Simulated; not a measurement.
Ti: the effect of functional

Ti:

```
Ti
1.0
     0.00000    2.00256    2.00256
     2.00256    0.00000    2.00256
     2.00256    2.00256    0.00000
Ti
1
Direct
  0.00000 0.00000 0.00000
```

This isn't the form of Ti at room conditions, which is hcp.

The cell isn't the ideal one: volume scaled by 0.96.

Alike in all runs:

| Item | Value |
| --- | --- |
| Program | unnamed code |
| Task | single point |
| Potentials or basis | all-electron LAPW, scalar-relativistic |
| Cutoff | 231 eV (chosen from the basis error) |
| Basis error allowed | 0.001 eV/atom |
| k mesh | 11 × 11 × 11 |
| Occupations | fermi-dirac, width 0.05 eV |
| Spin | no spin polarisation |

```tsv
functional	pressure (GPa)
LDA	-0.5
PBEsol	4.4
r2SCAN	?
```

Task: What does the run with functional r2SCAN give?

Result: Pressure 9.6 GPa.

Wall times: PBEsol single point, 2.3 s; LDA single point, 2.5 s; r2SCAN single point, 3.2 s. They ran on one thread of AMD EPYC 7R13 (Zen 3). The times give a sense of scale, and aren't a controlled comparison. The hosts were shared, and the program was a development build.
